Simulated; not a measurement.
Runs of the program on Mo2C. Symmetry: P-3m1, No. 164, trigonal system. Conventional cell: a = 3.056 Å, b = 3.056 Å, c = 4.639 Å, α = 90.00°, β = 90.00°, γ = 120.00°. Around Mo (site symmetry 3m) lie 3 C at 2.11 Å. C (site symmetry -3m) has 6 Mo at 2.11 Å as nearest neighbours. The cell comes from a database or a generator and needn't be the stable form of this composition.

| task | potentials or basis | k mesh | cutoff (eV) | smearing | basis error allowed | mesh quality | gap on the mesh (eV) | pressure (GPa) | largest force (eV/Å) |
| --- | --- | --- | --- | --- | --- | --- | --- | --- | --- |
| single point | all-electron LAPW, scalar-relativistic | 6 × 6 × 4 | 303 | fermi-dirac 0.03 eV | 0.002 eV/atom | coarse | none | -6.0 | 0.23 |
| elastic constants | all-electron LAPW, scalar-relativistic | 8 × 8 × 4 | 321 | fermi-dirac 0.05 eV | 0.002 eV/atom | coarse | none | -5.9 | (b) |
| density of states | all-electron PAW datasets made for the crystal | 10 × 10 × 6 | 360 | fermi-dirac 0.05 eV | - | not flagged | none | (a) | 0.12 |
| phonons | all-electron LAPW, scalar-relativistic | 10 × 10 × 6 | 321 | fermi-dirac 0.05 eV | 0.002 eV/atom | not flagged | none | - | 0.12 |

Alike in all rows: level PBEsol; no spin polarisation; cell as given.

Estimate the missing entries.

(a) -5.8; (b) 0.25.

Caveats: some runs use coarse meshes; the k mesh is thin for a metal, which can move the energy by tens of meV per atom (some runs); a metal's response needs a denser mesh (some runs); the cell is more than 3 GPa from zero pressure, which shifts response properties (some runs); elastic constants of metals need much finer meshes, so these are rough (some runs); the program warned that the printed levels may be off, so bands, gaps and densities of states are rough (some runs); the program listed the state as in doubt (some runs).

A k mesh can miss the band edges, and the runs leave out spin-orbit coupling on Mo.

A gap of «none» marks a metal or a gap under the smearing width.

The runs don't all hold the same shells in valence.

Run times: 4 timed runs behind this took 6.2 s to 3.6 min of wall time each, on 2 threads of Arm Neoverse V2. For example: PBEsol single point (3 atoms), 6.2 s; PBEsol elastic-constant run (3 atoms), 1.7 min; PBEsol phonon run, 3.6 min. Launch command: `dft run input.yaml --threads 2 --pin off --max-ram 8192MiB --backend cpu --events-out ev --progress --plain --runs-dir out`. The times give a sense of scale, and aren't a controlled comparison. The hosts were shared with other jobs. The program was a development build.
